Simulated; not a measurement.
# Graphite under PBE: how the cold (Marzari-Vanderbilt) smearing moves the result

Aim: find which cold (Marzari-Vanderbilt) smearing width is enough for energy and pressure. The geometry was relaxed under PBE beforehand and stays fixed; 7 values are run, from 0.01 to 1.0 eV. Wanted are the values from which on the energy stays within 10 and 1 meV/atom, and the pressure within 0.5 GPa, of the narrowest run. Within the series other settings stay, but some runs also write fields, which adds to their time. Spin polarisation is left out.

Computed with an electronic-structure code (DFT PBE, plane waves with PAW, scalar-relativistic, unless a step says otherwise).

1 further run of the same task is left out (set aside as unsound or not needed).

**1. The structure to begin with**

It takes space group P6_3/mmc (No. 194, hexagonal). Conventional cell: a = 2.467 Å, b = 2.467 Å, c = 8.527 Å, α = 90.00°, β = 90.00°, γ = 120.00°. C (site symmetry -6m2) has 3 C at 1.42 Å as nearest neighbours.

As a file:

```cif
data_structure
_symmetry_space_group_name_H-M 'P 1'
_symmetry_Int_Tables_number 1
_cell_length_a 2.4666
_cell_length_b 2.4666
_cell_length_c 8.5267
_cell_angle_alpha 90.000
_cell_angle_beta 90.000
_cell_angle_gamma 120.000
_cell_volume 44.93
loop_
_atom_site_label
_atom_site_type_symbol
_atom_site_fract_x
_atom_site_fract_y
_atom_site_fract_z
_atom_site_occupancy
C1 C 0.00000 0.00000 0.25000 1
C2 C 0.00000 0.00000 0.75000 1
C3 C 0.33333 0.66667 0.25000 1
C4 C 0.66667 0.33333 0.75000 1
```

**2. With a width of 0.01 eV**

The run at 0.01 eV.

File input.yaml:

```yaml
crystal:
  lattice:
    - [2.4665665061, 0.0, 0.0]
    - [-1.2332832531, 2.1361092544, 0.0]
    - [0.0, 0.0, 8.5267424969]
  atoms:
    - { symbol: C, position: [1.0, 1.0, 0.25] }
    - { symbol: C, position: [0.0, 0.0, 0.75] }
    - { symbol: C, position: [0.3333333333, 0.6666666667, 0.25] }
    - { symbol: C, position: [0.6666666667, 0.3333333333, 0.75] }
hamiltonian:
  xc: pbe
  pseudopotentials:
    kind: paw
    paw:
      C: "pseudopotentials/C.paw"
basis:
  ecutwfc: 420
  fft_grid_basis: typed
kpoints:
  mp_grid: { grid: [15, 15, 4], shift: [0, 0, 0] }
magnetization:
  spin_polarized: false
scf:
  occupations: { method: cold, width: 0.01 }
  lower_state_search: "off"
output:
  stress: true
  write_density: true
  write_potential: true
  elf: true
  volumetric_format: npy
```

Launch:

```console
> dft run input.yaml --threads 1 --pin off --max-ram 3584MiB --backend cpu --events-out ev --progress --plain --runs-dir out
```

**3. With a width of 0.03 eV**

The run at 0.03 eV.

Edit input.yaml of step 2 so:

```diff
@@ -24,3 +24,3 @@
 scf:
-  occupations: { method: cold, width: 0.01 }
+  occupations: { method: cold, width: 0.03 }
   lower_state_search: "off"
@@ -28,5 +28 @@
   stress: true
-  write_density: true
-  write_potential: true
-  elf: true
-  volumetric_format: npy
```

**4. With a width of 0.1 eV**

The run at 0.1 eV.

Edit input.yaml of step 3 so:

```diff
@@ -24,3 +24,3 @@
 scf:
-  occupations: { method: cold, width: 0.03 }
+  occupations: { method: cold, width: 0.1 }
   lower_state_search: "off"
```

**5. With a width of 0.2 eV**

The run at 0.2 eV.

Edit input.yaml of step 4 so:

```diff
@@ -24,3 +24,3 @@
 scf:
-  occupations: { method: cold, width: 0.1 }
+  occupations: { method: cold, width: 0.2 }
   lower_state_search: "off"
```

**6. With a width of 0.3 eV**

The run at 0.3 eV.

Edit input.yaml of step 5 so:

```diff
@@ -24,3 +24,3 @@
 scf:
-  occupations: { method: cold, width: 0.2 }
+  occupations: { method: cold, width: 0.3 }
   lower_state_search: "off"
```

**7. With a width of 0.6 eV**

The run at 0.6 eV.

Edit input.yaml of step 6 so:

```diff
@@ -24,3 +24,3 @@
 scf:
-  occupations: { method: cold, width: 0.3 }
+  occupations: { method: cold, width: 0.6 }
   lower_state_search: "off"
```

**8. With a width of 1.0 eV**

The run at 1.0 eV.

Edit input.yaml of step 7 so:

```diff
@@ -24,3 +24,3 @@
 scf:
-  occupations: { method: cold, width: 0.6 }
+  occupations: { method: cold, width: 1.0 }
   lower_state_search: "off"
```

(Steps that only read results are left out.)

Before running it: what results should come out?

**Answer**, as computed:

```
                                    quantity         value
E(σ → 0) stays within 10 meV/atom of 0.01 eV  up to 1.0 eV
            E(σ → 0) stays within 1 meV/atom  up to 0.3 eV
               pressure stays within 0.5 GPa  up to 1.0 eV
                         pressure at 0.01 eV      0.00 GPa
```

What this shows: The far end, 1.0 eV, lies -3.4 meV/atom and -0.3 GPa from the yardstick. The free energy F moves by +6.2 meV/atom over the range, and the estimate for σ → 0 by -3.4. This scheme cancels the term in the square of the width, so F moves little up to 0.2 eV. The mesh (15×15×4) is fixed, so the narrowest widths carry a k-point error of their own. The cell taken over is 27 % larger than the measured one (8.82 Å³/atom, COD); without dispersion its layers, chains or molecules have drifted apart, so it no longer stands for the bulk solid.

**Sources of the measured values.**

The room-temperature lattice constants, quoted from earlier experiment, are a = 2.462 Å and c = 6.707 Å [6]. X-ray diffraction on SP-1 graphite powder gives a layer spacing of 3.36 Å [8], within 0.01 Å of half that c. A static calculation should be compared with a shorter c: cooling to low temperature removes roughly 0.04 Å, and zero-point motion accounts for a further small expansion. The in-plane constant hardly changes on cooling.

The interlayer energy scatters widely, partly because its definition varies. Thermal desorption of polyaromatic hydrocarbons gives a binding energy of 52 ± 5 meV per carbon atom, which the source identifies with the interlayer cohesive energy; it derives a cleavage energy of 61 ± 5 meV/atom from this [7]. Earlier results quoted there are 43 ± 5 meV/atom from heats of wetting and 35 meV/atom from the radial deformation of multi-wall nanotubes [7]. All these routes are indirect.

Force microscopy at 22 °C in ambient air gives average cohesion energies of 0.328 ± 0.028 J/m² for normal separation and 0.361 ± 0.014 J/m² for shear; the source suggests that friction may slightly raise the shear value [4]. Earlier measurements on micrometre-sized square mesas, quoted there, gave 0.35 and 0.37 ± 0.01 J/m², while one on much smaller circular mesas was about a third lower [4]. Energies of 0.33 to 0.37 J/m² correspond to roughly 54 to 61 meV per surface atom. They belong beside a calculated cleavage energy, not the slightly smaller cost of removing one layer.

Inelastic x-ray scattering on a single crystallite of a natural flake, with a total resolution of 3 meV, places the E2g LO mode at 196.0 meV and the B2g out-of-plane optical mode at 107.6 meV, both near Γ [3]. The out-of-phase layer mode ZO′ lies at 13.6 and 23.3 meV at 0.16 and 0.4 of the way from Γ to M [3]. Extrapolation to Γ falls about 3 meV below the 15.7 meV quoted from neutron scattering, which the source regards as agreement [3]. The two finite-wavevector points make the more direct test of a calculated dispersion.

For the electronic structure, valence-band photoemission from HOPG shows features near 3.0 eV (2p-π), 6.0 eV (2p-σ+π), 8.0 eV (2p-σ) and 10.0 eV (2s-σ) [9]. These suit comparison with a cross-section-weighted density of states, not with band energies at a single k-point. The C 1s binding energy is 284.4 ± 0.05 eV [2]. Room-temperature absorption at the carbon K edge of HOPG has π* and σ* resonances around 285 and 292 eV [5]; the core hole pulls spectral weight to lower energy than in the ground-state density of empty states.

Ellipsometry on HOPG at 23 K and 543.5 nm gives n = 2.645 ± 0.030 and k = 0.964 ± 0.037 [1]. The source lists literature values from 2.15 to 2.73 for n and from 0.57 to 1.94 for k, so k in particular is poorly settled. These are effective isotropic constants, so neither should be equated with a calculated in-plane component.

Sources

[1] "Ellipsometry with polarisation analysis at cryogenic temperatures inside a vacuum chamber" (2013, arXiv:1307.5879)
[2] "Highly Boron-Doped Graphite and Diamond Synthesized From Adamantane and Ortho-Carborane under High Pressure" (2021, arXiv:2108.04709)
[3] "The phonon dispersion of graphite by inelastic x-ray scattering" (2007, arXiv:0705.2418)
[4] "Direct measurements of interfacial adhesion in 2D materials and van der Waals heterostructures in ambient air" (2020, doi:10.1038/s41467-020-19411-7)
[5] "Defect-induced magnetism in graphite through neutron irradiation" (2014, arXiv:1410.1308)
[6] "Defect topology and annihilation by cooperative cascading movement of atoms in highly neutron irradiated graphite" (2020, arXiv:2002.05975)
[7] "The interlayer cohesive energy of graphite from thermal desorption of polyaromatic hydrocarbons" (2003, arXiv:cond-mat/0308451)
[8] "Reversible Fluorination of Graphene: towards a Two-Dimensional Wide Bandgap Semiconductor" (2010, arXiv:1005.0113)
[9] "Chemical Modification of Graphene Oxide by Nitrogenation: An X-ray Absorption and Emission Spectroscopy Study" (2017, doi:10.1038/srep42235)

Timing: 8 timed runs behind this (inputs of 4 atoms) took 2.8 to 3.9 s of wall time each (median 3.3 s), on one thread of Intel Xeon Platinum 8259CL (Skylake/Cascade Lake). The hosts were shared, so the times are rough. The program was a development build.
